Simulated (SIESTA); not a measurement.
## CuO in SIESTA: convergence with real-space mesh cutoff

The system is CuO.

```xyz
4
Lattice="2.3446 -1.7134 0.0000 2.3446 1.7134 0.0000 -0.8605 0.0000 5.0594" Properties=species:S:1:pos:R:3 pbc="T T T"
Cu    1.1664    0.8079   -0.0241
Cu    0.7738   -0.8528    2.5159
O     2.0676   -0.2642    1.3205
O     1.6698    0.2901    3.8358
```

The cell isn't the ideal one: atoms moved at random, drawn with an rms of 0.05 Å.

```yaml
Program: SIESTA 5.4.2
Task: single point
Functional: RPBE
Potentials_or_basis: PseudoDojo 0.4 standard (PBE files)
Basis: DZP (energy shift 0.003 Ry; two zetas on semicore shells)
Grid_cutoff: 100 Ry
Energy_shift: 0.003 Ry
k_mesh: 8 × 8 × 4
Occupations: fermi-dirac, width 0.05 eV
Spin: no spin polarisation
```

These are the settings of the first run; the series varies real-space mesh cutoff, with any setting tied to it.

Hardware: 1 thread of Arm Neoverse V1, with other jobs on the host.

**Question.** The values tried are 100 Ry, 150 Ry, 200 Ry, 300 Ry, 400 Ry, 500 Ry, 700 Ry, 900 Ry, 1200 Ry, loosest first. From which on does the largest force stay within 0.005 eV/Å of the tightest run that finished?

**Answer.** From 300 Ry on.

```tsv
real-space mesh cutoff	energy less the tightest run, at zero smearing (meV/atom)	pressure (GPa)	largest force (eV/Å)	SCF cycles	CPU time (s)	peak memory (GiB)
100 Ry	-56.77	15.41	-	13	23	0.16
150 Ry	-8.86	13.91	1.397	13	25	0.17
200 Ry	-6.15	13.83	1.410	13	26	0.17
300 Ry	-1.59	13.67	1.417	13	31	0.18
400 Ry	-0.57	13.64	1.417	13	37	0.21
500 Ry	-0.31	13.63	1.417	13	44	0.23
700 Ry	-0.09	13.62	1.417	13	62	0.3
900 Ry	-0.06	13.63	1.417	13	68	0.32
1200 Ry	0.00	13.63	1.417	13	96	0.42
```

Against the tightest run, the energy stays within 1 meV/atom from 400 Ry on; the pressure stays within 0.1 GPa from 300 Ry on. Values are those asked for, which the program may round to a finer grid. The tightest run that finished is the yardstick and may itself not be fully converged.

Caveat, for the tightest run too: short orbitals over semicore shells can move pressures by several GPa; the potentials were made for another functional, which shifts forces and pressure; the basis of atomic orbitals isn't converged, which shifts pressures, moduli and gaps; the run has no spin polarisation.
